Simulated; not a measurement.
A run of the program is set up as follows.

The input input.yaml:

```yaml
crystal:
  lattice:
    - [2.0915, 1.207528088, 9.7123333333]
    - [-2.0915, 1.207528088, 9.7123333333]
    - [0.0, -2.415056176, 9.7123333333]
  atoms:
    - { symbol: Bi, position: [0.60194, 0.60194, 0.60194] }
    - { symbol: Bi, position: [0.39806, 0.39806, 0.39806] }
    - { symbol: Te, position: [0.0, 0.0, 0.0] }
    - { symbol: Se, position: [0.7884, 0.7884, 0.7884] }
    - { symbol: Se, position: [0.2116, 0.2116, 0.2116] }
kpoints:
  mp_grid: { grid: [7, 7, 7] }
scf:
  occupations: { method: fermi_dirac, width: 0.05 }
hamiltonian:
  xc: pbe
  pseudopotentials: { kind: all_electron, lapw: { basis_error: 0.001 } }
output:
  forces: true
  stress: true
  eigenvalues: true
  populations: true
```

Potentials or basis: all-electron LAPW, scalar-relativistic.

Launch:

```sh
$ dft run input.yaml --threads 4 --pin off --max-ram 12288MiB --backend cpu --events-out ev --progress --plain --runs-dir out
```

(1) Predict the Loewdin charges.

(2) What does it give for the band gap on the k mesh?

Answers

(1) Bi +0.48; Te -0.18; Se -0.29 e.

(2) 0.49 eV, direct.

Caveat: spin-orbit coupling is left out, which as a rule narrows the gap of such compounds by several tenths of an eV; an odd mesh through Γ misses points on the zone boundary, where band edges often lie; forces of over 1 eV/Å show positions far from the minimum, so gaps and moduli don't describe the material at rest.

Run time: the PBE single point behind this (5 atoms in its input) took 40 s of wall time on 4 threads of Arm Neoverse V1, with a peak memory of 1 GiB. The host was shared, so the time is rough. The program was a development build.
